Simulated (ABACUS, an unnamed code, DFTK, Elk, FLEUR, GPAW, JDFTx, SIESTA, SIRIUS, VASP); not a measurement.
# NaCl: programs and potentials compared

```xyz
2
Lattice="0.0000 2.7941 2.7941 2.7941 0.0000 2.7941 2.7941 2.7941 0.0000" Properties=species:S:1:pos:R:3 pbc="T T T"
Cl    2.7941    2.7941    2.7941
Na    0.0000    0.0000    0.0000
```

The cell is a database's computed one, not the measured one.

Alike in all runs: task equation of state; functional PBEsol; k mesh 8 × 8 × 8; occupations fermi-dirac, width 0.05 eV; no spin polarisation; no spin-orbit coupling.

```json
{"program and potentials": "ABACUS, PseudoDojo NC SR 0.4.1 PBEsol standard, plane waves", "plane-wave cutoff (eV)": "1211", "notes": "-", "equilibrium volume (Å³/atom)": "22.00", "bulk modulus (GPa)": "25.8"}
{"program and potentials": "Elk, all-electron APW+lo, large basis", "plane-wave cutoff (eV)": "-", "notes": "-", "equilibrium volume (Å³/atom)": "21.98", "bulk modulus (GPa)": "25.9"}
{"program and potentials": "SIESTA, files PseudoDojo sr-pbesol-0.4.1-standard, DZP (energy shift 0.003 Ry; two zetas on semicore shells)", "plane-wave cutoff (eV)": "-", "notes": "atomic basis", "equilibrium volume (Å³/atom)": "22.11", "bulk modulus (GPa)": "26.5"}
{"program and potentials": "unnamed code, all-electron LAPW, scalar-relativistic", "plane-wave cutoff (eV)": "-", "notes": "-", "equilibrium volume (Å³/atom)": "21.98", "bulk modulus (GPa)": "25.8"}
{"program and potentials": "VASP, PBE PAW files Cl, Na_pv, 520 eV", "plane-wave cutoff (eV)": "520", "notes": "potentials made for PBE", "equilibrium volume (Å³/atom)": "22.03", "bulk modulus (GPa)": "25.9"}
{"program and potentials": "GPAW, PAW data sets generated for this functional", "plane-wave cutoff (eV)": "800", "notes": "-", "equilibrium volume (Å³/atom)": "22.03", "bulk modulus (GPa)": "26.1"}
{"program and potentials": "SIRIUS, PseudoDojo 0.4.1 PBEsol standard (scalar relativistic)", "plane-wave cutoff (eV)": "1202", "notes": "-", "equilibrium volume (Å³/atom)": "22.00", "bulk modulus (GPa)": "25.8"}
{"program and potentials": "DFTK, PseudoDojo SR PBEsol 0.4.1 standard (PBEsol)", "plane-wave cutoff (eV)": "1197", "notes": "-", "equilibrium volume (Å³/atom)": "22.00", "bulk modulus (GPa)": "25.8"}
{"program and potentials": "JDFTx, PseudoDojo-SR-PBEsol-0.4.1-standard with smoothed tails", "plane-wave cutoff (eV)": "1197", "notes": "-", "equilibrium volume (Å³/atom)": "22.00", "bulk modulus (GPa)": "25.9"}
{"program and potentials": "FLEUR, all-electron, FLAPW", "plane-wave cutoff (eV)": "-", "notes": "-", "equilibrium volume (Å³/atom)": "21.98", "bulk modulus (GPa)": "25.8"}
{"program and potentials": "SIRIUS, all-electron FP-LAPW, apw+lo standard", "plane-wave cutoff (eV)": "-", "notes": "-", "equilibrium volume (Å³/atom)": "21.96", "bulk modulus (GPa)": "26.2"}
```

The equilibrium volume spans 21.96 (SIRIUS, all-electron FP-LAPW, apw+lo standard) to 22.11 Å³/atom (SIESTA, files PseudoDojo sr-pbesol-0.4.1-standard, DZP (energy shift 0.003 Ry; two zetas on semicore shells)), with all-electron results at 21.96 to 21.98. The bulk modulus spans 25.8 (DFTK, PseudoDojo SR PBEsol 0.4.1 standard (PBEsol)) to 26.5 GPa (SIESTA, files PseudoDojo sr-pbesol-0.4.1-standard, DZP (energy shift 0.003 Ry; two zetas on semicore shells)), with all-electron results at 25.8 to 26.2. Rows in atomic bases carry the error of their basis and grid, which can be large.

Differences between rows come from potentials, basis sets and numerical settings, since the functional is the same but for its coding. Runs on potential files found faulty are left out.

Timing (inputs of 2 atoms): PBEsol equation of state in the unnamed code, 41 s on one thread. The times give a sense of scale. The hosts were shared, so the times are rough. The unnamed code was a development build.
